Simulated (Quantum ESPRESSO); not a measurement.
# AlAs (F-43m) in Quantum ESPRESSO: a series of runs

Aim: see how the results for AlAs move with the level of theory and the settings. Levels: rev-vdW-DF2, PBE. Tasks: phonons, dielectric tensor.

Everything below comes from runs of Quantum ESPRESSO 7.5. Logs are shortened: lines on timing, memory, paths and dates and some standing lists are left out, and cuts for length are marked.

**Measured values to compare with.**

A printed reference work, textbook reports, for a bulk crystal of AlAs: high-frequency dielectric constant 8.16.

How close the calculation comes is told below.

### Step 1. The crystal as given

The structure is cubic, space group F-43m (No. 216). Conventional cell: a = 5.661 Å, b = 5.661 Å, c = 5.661 Å, α = 90.00°, β = 90.00°, γ = 90.00°. As (site symmetry -43m) has 4 Al at 2.45 Å as nearest neighbours. Around Al (site symmetry -43m) lie 4 As at 2.45 Å.

### Step 2. Phonons, rev-vdW-DF2

pw.in

```
&CONTROL
  calculation = 'scf'
  prefix = 'pwscf'
  outdir = './tmp'
  pseudo_dir = './pseudo'
  tprnfor = .true.
  tstress = .true.
  disk_io = 'low'
/
&SYSTEM
  ibrav = 0
  nat = 2
  ntyp = 2
  ecutwfc = 84
  nbnd = 15
  input_dft = 'vdw-df2-b86r'
  occupations = 'smearing'
  smearing = 'fd'
  degauss = 0.00367493
/
&ELECTRONS
  conv_thr = 4d-10
  electron_maxstep = 120
  mixing_beta = 0.5
/
ATOMIC_SPECIES
As    74.9216 As.upf
Al    26.9815 Al.upf
CELL_PARAMETERS angstrom
   0.0000000000    2.8304000000    2.8304000000
   2.8304000000    0.0000000000    2.8304000000
   2.8304000000    2.8304000000    0.0000000000
ATOMIC_POSITIONS crystal
As     0.7500000000    0.7500000000    0.7500000000
Al     0.0000000000    0.0000000000    0.0000000000
K_POINTS automatic
6 6 6 1 1 1
```

relax.in

```
&CONTROL
  calculation = 'vc-relax'
  prefix = 'pwscf'
  outdir = './tmp'
  pseudo_dir = './pseudo'
  tprnfor = .true.
  tstress = .true.
  disk_io = 'low'
  nstep = 40
  forc_conv_thr = 0.0001
  etot_conv_thr = 1d-06
/
&SYSTEM
  ibrav = 0
  nat = 2
  ntyp = 2
  ecutwfc = 84
  nbnd = 15
  input_dft = 'vdw-df2-b86r'
  occupations = 'smearing'
  smearing = 'fd'
  degauss = 0.00367493
/
&ELECTRONS
  conv_thr = 4d-10
  electron_maxstep = 120
  mixing_beta = 0.5
/
&IONS
  ion_dynamics = 'bfgs'
/
&CELL
  cell_dynamics = 'bfgs'
  press = 0
  press_conv_thr = 0.2
/
ATOMIC_SPECIES
As    74.9216 As.upf
Al    26.9815 Al.upf
CELL_PARAMETERS angstrom
   0.0000000000    2.8304000000    2.8304000000
   2.8304000000    0.0000000000    2.8304000000
   2.8304000000    2.8304000000    0.0000000000
ATOMIC_POSITIONS crystal
As     0.7500000000    0.7500000000    0.7500000000
Al     0.0000000000    0.0000000000    0.0000000000
K_POINTS automatic
6 6 6 1 1 1
```

scf2.in

```
&CONTROL
  calculation = 'scf'
  prefix = 'pwscf'
  outdir = './tmp'
  pseudo_dir = './pseudo'
  tprnfor = .true.
  tstress = .true.
  disk_io = 'low'
/
&SYSTEM
  ibrav = 0
  nat = 2
  ntyp = 2
  ecutwfc = 84
  nbnd = 15
  input_dft = 'vdw-df2-b86r'
  occupations = 'fixed'
/
&ELECTRONS
  conv_thr = 1d-13
  electron_maxstep = 120
  mixing_beta = 0.5
  startingpot = 'file'
  startingwfc = 'file'
/
ATOMIC_SPECIES
As    74.9216 As.upf
Al    26.9815 Al.upf
CELL_PARAMETERS angstrom
   0.0000000000    2.8492214446    2.8492214446
   2.8492214446    0.0000000000    2.8492214446
   2.8492214446    2.8492214446    0.0000000000
ATOMIC_POSITIONS crystal
As     0.7500000000    0.7500000000    0.7500000000
Al     0.0000000000    0.0000000000    0.0000000000
K_POINTS automatic
6 6 6 1 1 1
```

ph.in

```
phonons of AlAs
&INPUTPH
  prefix = 'pwscf'
  outdir = './tmp'
  tr2_ph = 1d-16
  fildyn = 'dyn'
  niter_ph = 60
  alpha_mix(1) = 0.7
  epsil = .true.
/
0.0000000000 0.0000000000 0.0000000000
```

dynmat.in

```
&INPUT
  fildyn = 'dyn'
  asr = 'crystal'
  lperm = .true.
  filout = 'dynmat.disp'
  fileig = 'dynmat.eig'
/
```

dynmat_lo.in

```
&INPUT
  fildyn = 'dyn'
  asr = 'crystal'
  filout = 'dynmat_lo.disp'
  fileig = 'dynmat_lo.eig'
  q(1) = 0
  q(2) = 0
  q(3) = 1
/
```

Potentials or basis: PseudoDojo 0.4.1 SR PBE standard.

The run is started by

```console
OMP_NUM_THREADS=1 pw.x -in pw.in > pw.out
OMP_NUM_THREADS=1 pw.x -in relax.in > relax.out
OMP_NUM_THREADS=1 pw.x -in scf2.in > scf2.out
OMP_NUM_THREADS=1 ph.x -in ph.in > ph.out
OMP_NUM_THREADS=1 dynmat.x -in dynmat.in > dynmat.out
OMP_NUM_THREADS=1 dynmat.x -in dynmat_lo.in > dynmat_lo.out
```

pw.out:

```text
This program is part of the open-source Quantum ESPRESSO suite
     for quantum simulation of materials; please cite
         "P. Giannozzi et al., J. Phys.:Condens. Matter 21 395502 (2009);
         "P. Giannozzi et al., J. Phys.:Condens. Matter 29 465901 (2017);
         "P. Giannozzi et al., J. Chem. Phys. 152 154105 (2020);
     in publications or presentations arising from this work. More details at

     IMPORTANT: XC functional enforced from input :
     Exchange-correlation= VDW-DF2-B86R
                           (   1   4  26   0   2   0   0)
     Any further DFT definition will be discarded
     Please, verify this is what you really want

     Message from routine setup:
     using ibrav=0 with symmetry is DISCOURAGED, use correct ibrav instead

     G-vector sticks info
     --------------------
     sticks:   dense  smooth     PW     G-vecs:    dense   smooth      PW
     Sum        1333    1333    385                31879    31879    5065

     Using Slab Decomposition

     bravais-lattice index     =            0
     lattice parameter (alat)  =       7.5642  a.u.
     unit-cell volume          =     306.0343 (a.u.)^3
     number of atoms/cell      =            2
     number of atomic types    =            2
     number of electrons       =        18.00
     number of Kohn-Sham states=           15
     kinetic-energy cutoff     =      84.0000  Ry
     charge density cutoff     =     336.0000  Ry
     scf convergence threshold =      4.0E-10
     mixing beta               =       0.5000
     number of iterations used =            8  plain     mixing
     Exchange-correlation= VDW-DF2-B86R
                           (   1   4  26   0   2   0   0)

     celldm(1)=   7.564177  celldm(2)=   0.000000  celldm(3)=   0.000000
     celldm(4)=   0.000000  celldm(5)=   0.000000  celldm(6)=   0.000000

     crystal axes: (cart. coord. in units of alat)
               a(1) = (   0.000000   0.707107   0.707107 )
               a(2) = (   0.707107   0.000000   0.707107 )
               a(3) = (   0.707107   0.707107   0.000000 )

     reciprocal axes: (cart. coord. in units 2 pi/alat)
               b(1) = ( -0.707107  0.707107  0.707107 )
               b(2) = (  0.707107 -0.707107  0.707107 )
               b(3) = (  0.707107  0.707107 -0.707107 )

     PseudoPot. # 1 for As read from file:
     As.upf
     Pseudo is Norm-conserving + core correction, Zval = 15.0
     Generated using ONCVPSP code by D. R. Hamann
     Using radial grid of 1358 points,  6 beta functions with:
                l(1) =   0
                l(2) =   0
                l(3) =   1
                l(4) =   1
                l(5) =   2
                l(6) =   2

     PseudoPot. # 2 for Al read from file:
     Al.upf
     Pseudo is Norm-conserving + core correction, Zval =  3.0
     Generated using ONCVPSP code by D. R. Hamann
     Using radial grid of 1876 points,  6 beta functions with:
                l(1) =   0
                l(2) =   0
                l(3) =   1
                l(4) =   1
                l(5) =   2
                l(6) =   2

     atomic species   valence    mass     pseudopotential
     As               15.00    74.92160     As( 1.00)
     Al                3.00    26.98150     Al( 1.00)

     24 Sym. Ops. (no inversion) found

   Cartesian axes

     site n.     atom                  positions (alat units)
         1        As     tau(   1) = (   1.0606602   1.0606602   1.0606602  )
         2        Al     tau(   2) = (   0.0000000   0.0000000   0.0000000  )

     number of k points=    28  Fermi-Dirac smearing, width (Ry)=  0.0037
                       cart. coord. in units 2pi/alat
        k(    1) = (   0.0589256   0.0589256   0.0589256), wk =   0.0185185
        k(    2) = (   0.1767767   0.1767767  -0.0589256), wk =   0.0555556
        k(    3) = (   0.2946278   0.2946278  -0.1767767), wk =   0.0555556
        k(    4) = (  -0.2946278  -0.2946278   0.4124790), wk =   0.0555556
        k(    5) = (  -0.1767767  -0.1767767   0.2946278), wk =   0.0555556
        k(    6) = (  -0.0589256  -0.0589256   0.1767767), wk =   0.0555556
[... 20 lines left out ...]
        k(   27) = (   0.2946278   0.2946278   0.2946278), wk =   0.0185185
        k(   28) = (  -0.2946278  -0.2946278   0.8838835), wk =   0.0555556

     Dense  grid:    31879 G-vectors     FFT dimensions: (  45,  45,  45)

     Initial potential from superposition of free atoms

     starting charge      17.9973, renormalised to      18.0000

     %%%%%%%%%%%%%%%%%%%%%%%%%%%%%%%%%%%%%%%%%%%%%%%%%%%%%%%%%%%%%%%%%%%%%%%%
     %                                                                      %
     % You are using vdW-DF, which was implemented by the Thonhauser group. %
     % Please cite the following two papers that made this development      %
     % possible and the two reviews that describe the various versions:     %
     %                                                                      %
     %   T. Thonhauser et al., PRL 115, 136402 (2015).                      %
     %   T. Thonhauser et al., PRB 76, 125112 (2007).                       %
     %   K. Berland et al., Rep. Prog. Phys. 78, 066501 (2015).             %
     %   D.C. Langreth et al., J. Phys.: Condens. Matter 21, 084203 (2009). %
     %                                                                      %
     % If you are calculating stress with vdW-DF, please also cite:         %
     %                                                                      %
     %   R. Sabatini et al., J. Phys.: Condens. Matter 24, 424209 (2012).   %
     %                                                                      %
     %%%%%%%%%%%%%%%%%%%%%%%%%%%%%%%%%%%%%%%%%%%%%%%%%%%%%%%%%%%%%%%%%%%%%%%%

     %%%%%%%%%%%%%%%%%%%%%%%%%%%%%%%%%%%%%%%%%%%%%%%%%%%%%%%%%%%%%%%%%%%%%%%%
     %                                                                      %
     %  vdW-DF NEWS:                                                        %
     %                                                                      %
     %  * vdW-DF3 is now available. DOI: 10.1021/acs.jctc.0c00471           %
     %    use with input_dft = 'vdW-DF3-opt1' or 'vdW-DF3-opt2'             %
     %                                                                      %
     %  * Unscreened and range-separated hybrid vdW-DF-cx functionals       %
     %    DOI: 10.1063/1.4986522 and 10.1088/1361-648X/ac2ad2               %
     %    use with input_dft = 'vdW-DF-cx0'    and 'vdW-DF-ahcx'            %
     %  * Unscreened and range-separated hybrid vdW-DF2-b86r functionals    %
     %    DOI: 10.1063/1.4986522 and DOI: 10.1103/PhysRevX.12.041003        %
     %    use with input_dft = 'vdW-DF2-br0' and 'vdW-DF2-ahbr'             %
     %                                                                      %
     %%%%%%%%%%%%%%%%%%%%%%%%%%%%%%%%%%%%%%%%%%%%%%%%%%%%%%%%%%%%%%%%%%%%%%%%

     Starting wfcs are   13 randomized atomic wfcs +    2 random wfcs

     Self-consistent Calculation

     iteration #  1     ecut=    84.00 Ry     beta= 0.50
     Davidson diagonalization with overlap
     ethr =  1.00E-02,  avg # of iterations =  7.2

     Threshold (ethr) on eigenvalues was too large:
     Diagonalizing with lowered threshold

     Davidson diagonalization with overlap
     ethr =  4.44E-04,  avg # of iterations =  2.1

     total energy              =    -216.59373945 Ry
     estimated scf accuracy    <       0.08095280 Ry
[... 57 lines left out ...]
     iteration # 10     ecut=    84.00 Ry     beta= 0.50
     Davidson diagonalization with overlap
     ethr =  5.96E-12,  avg # of iterations =  1.1

     End of self-consistent calculation

          k = 0.0589 0.0589 0.0589 (  3927 PWs)   bands (ev):

   -27.7331 -27.7330 -27.7330 -27.7207 -27.7207  -5.4192   5.6210   6.3225
     6.3225   8.9555  10.9003  10.9392  10.9392  15.1949  15.1949

          k = 0.1768 0.1768-0.0589 (  3967 PWs)   bands (ev):

   -27.7330 -27.7328 -27.7326 -27.7208 -27.7206  -5.0755   3.8014   5.5099
     6.1994   9.6315  11.1527  11.2180  12.2300  14.0916  15.1716

          k = 0.2946 0.2946-0.1768 (  3962 PWs)   bands (ev):

   -27.7328 -27.7323 -27.7322 -27.7206 -27.7205  -4.3921   1.6820   5.0977
     5.7540   9.2130  11.2779  11.3925  13.9287  15.1601  15.9846

          k =-0.2946-0.2946 0.4125 (  3973 PWs)   bands (ev):
[... 16 lines left out ...]
   -27.7333 -27.7323 -27.7323 -27.7209 -27.7204  -4.9064   3.5633   5.3568
     5.3726   9.6164  10.5253  12.2665  12.5786  13.8939  16.1996

          k = 0.4125 0.1768-0.0589 (  3979 PWs)   bands (ev):

   -27.7332 -27.7320 -27.7319 -27.7210 -27.7203  -4.3376   2.1987   4.3126
     5.0671   9.6382  10.8710  11.9424  13.4628  15.5634  17.5212

          k =-0.1768-0.4125 0.5303 (  3983 PWs)   bands (ev):
[... 6 lines left out ...]
   -27.7328 -27.7322 -27.7319 -27.7208 -27.7204  -4.1377   1.7800   3.7490
     5.2790  10.2171  11.0381  12.4083  13.1715  15.0737  16.8445

          k = 0.0589-0.1768 0.2946 (  3968 PWs)   bands (ev):

   -27.7331 -27.7324 -27.7323 -27.7208 -27.7205  -4.7589   2.9444   4.9002
     5.7678  10.0077  10.7694  12.0883  12.2447  14.3024  16.1702

          k = 0.5303 0.0589 0.0589 (  3995 PWs)   bands (ev):
[... 6 lines left out ...]
   -27.7335 -27.7315 -27.7311 -27.7211 -27.7200  -3.6011   1.2547   3.5253
     4.1977   8.8401  10.1784  14.1829  15.6587  16.3520  18.2017

          k = 0.0589-0.4125 0.5303 (  3989 PWs)   bands (ev):

   -27.7328 -27.7320 -27.7314 -27.7209 -27.7203  -3.7000   1.3801   3.0702
     4.6629   9.5176  12.1525  13.1942  14.0297  14.6553  16.5680

          k = 0.1768-0.2946 0.4125 (  3977 PWs)   bands (ev):

   -27.7327 -27.7322 -27.7319 -27.7207 -27.7205  -4.1059   1.3052   4.5002
     5.3418   9.6741  10.8081  12.0947  13.8082  15.8307  17.0228

          k =-0.6482 0.0589 0.0589 (  3984 PWs)   bands (ev):

   -27.7338 -27.7312 -27.7311 -27.7213 -27.7199  -3.6163   1.1526   4.0148
     4.3246   8.1317   9.1163  16.0184  16.1214  17.5097  18.5203

          k =-0.5303 0.1768-0.0589 (  3992 PWs)   bands (ev):

   -27.7334 -27.7317 -27.7314 -27.7211 -27.7201  -3.9006   1.6087   3.8238
     4.4902   9.1296  10.4391  12.9530  14.8238  16.7276  17.8718

          k =-0.4125 0.0589 0.0589 (  3992 PWs)   bands (ev):

   -27.7335 -27.7318 -27.7318 -27.7211 -27.7202  -4.4506   2.5513   4.7228
     4.8749   8.9628  10.0570  13.2380  13.7377  15.2551  17.1517

          k = 0.1768 0.1768 0.1768 (  3966 PWs)   bands (ev):
[... 31 lines left out ...]
   -27.7329 -27.7321 -27.7311 -27.7210 -27.7202  -3.5856   1.3755   3.1922
     3.9564  10.1390  11.6279  12.3801  13.7747  16.2763  18.2801

          k =-0.7660 0.1768 0.1768 (  3983 PWs)   bands (ev):

   -27.7332 -27.7316 -27.7314 -27.7210 -27.7201  -3.6318   1.3074   3.1092
     4.6477   8.7339  11.4476  14.1987  14.4017  15.7251  16.5732

          k = 0.2946 0.2946 0.2946 (  3957 PWs)   bands (ev):
[... 6 lines left out ...]
   -27.7327 -27.7321 -27.7319 -27.7207 -27.7205  -3.9564   1.1218   4.1390
     5.3048   9.5251  11.2151  12.0677  14.5771  15.8629  16.3128

     the Fermi energy is     7.2183 ev

!    total energy              =    -216.60202554 Ry
     estimated scf accuracy    <          1.1E-10 Ry
     smearing contrib. (-TS)   =      -0.00000000 Ry
     internal energy E=F+TS    =    -216.60202554 Ry

     The total energy is F=E-TS. E is the sum of the following terms:
     one-electron contribution =    -135.05814990 Ry
     hartree contribution      =      74.91534893 Ry
     xc contribution           =     -49.42049853 Ry
     ewald contribution        =    -107.03872604 Ry

     convergence has been achieved in  10 iterations

     Forces acting on atoms (cartesian axes, Ry/au):

     atom    1 type  1   force =     0.00000000    0.00000000    0.00000000
     atom    2 type  2   force =     0.00000000    0.00000000   -0.00000000

     Total force =     0.000000     Total SCF correction =     0.000000

     Computing stress (Cartesian axis) and pressure

          total   stress  (Ry/bohr**3)                   (kbar)     P=       14.51
   0.00009865   0.00000000  -0.00000000           14.51        0.00       -0.00
   0.00000000   0.00009865  -0.00000000            0.00       14.51       -0.00
  -0.00000000  -0.00000000   0.00009865           -0.00       -0.00       14.51

=------------------------------------------------------------------------------=
   JOB DONE.
=------------------------------------------------------------------------------=
```

It took 15 min on 1 thread of Arm Neoverse V2, shared host; peak memory 0.23 GiB.

Results:

```
Free energy                                             : -2947.0248 eV
Relaxed volume                                          : 23.13 Å³/atom
Relaxed cell                                            : a = 4.029 Å, b = 4.029 Å, c = 4.029 Å, α = 60.00°, β = 60.00°, γ = 60.00°
Space group after relaxing (to 0.05 Å)                  : F-43m (No. 216)
Pressure after relaxing                                 : 0.0 GPa
Electronic dielectric tensor (diagonal)                 : 9.24
Born charges (mean of the diagonal)                     : As -2.18; Al +2.18 e
Highest phonon frequency at Γ, LO-TO splitting left out : 349 cm⁻¹
Static dielectric tensor (diagonal)                     : 11.34
```

The path:
```tsv
step	energy change (eV)	largest force (eV/Å)	pressure (GPa)	volume (Å³)
1	0.0000	0.0000	1.45	45.35
2	-0.0025	0.0000	0.90	45.69
3	-0.0039	0.0000	0.31	46.06
4	-0.0041	0.0000	0.01	46.26
5	-0.0041	0.0000	0.00	46.26
```

Final structure:
```
As Al
1.0
     0.00000    2.84922    2.84922
     2.84922    0.00000    2.84922
     2.84922    2.84922    0.00000
As Al
1 1
Direct
  0.75000 0.75000 0.75000
  0.00000 0.00000 0.00000
```

Levels at points of the mesh, in eV from the valence-band top:
```
           k point  band 5  band 6  band 7  band 8  band 9  band 10  band 11  band 12  band 13  band 14
(0.08, 0.08, 0.08)  -34.04  -11.64   -0.71    0.00    0.00     2.49     4.53     4.58     4.58     8.84
```

Phonon frequencies in cm⁻¹ (negative: imaginary):
| q point | frequencies |
| --- | --- |
| (0.000, 0.000, 0.000) | 8 8 8 349 349 349 |

Electronic dielectric tensor:
```
9.24 0.00 0.00
0.00 9.24 0.00
0.00 0.00 9.24
```

Born effective charge tensors (e):
atom 1, As
```
-2.18  0.00  0.00
 0.00 -2.18  0.00
 0.00  0.00 -2.18
```
atom 2, Al
```
2.18 0.00 0.00
0.00 2.18 0.00
0.00 0.00 2.18
```

Optical modes at Γ, degenerate ones joined, polar ones without the macroscopic field:
```csv
cm⁻¹,components,symmetry,active in,"IR intensity, summed ((D/Å)²/amu)"
349,3,T2,IR and Raman,16.63
```

Zone-centre frequencies without and with the macroscopic field along z (cm⁻¹):
```csv
,optical modes in rising order
without,349 349 349
with the field,349 349 386
```

Static dielectric tensor, electrons and zone-centre modes:
```
11.34  0.00  0.00
 0.00 11.34  0.00
 0.00  0.00 11.34
```

Caveat: the potentials were made for another functional, which shifts forces and pressure.

[end of part 1 of 2]
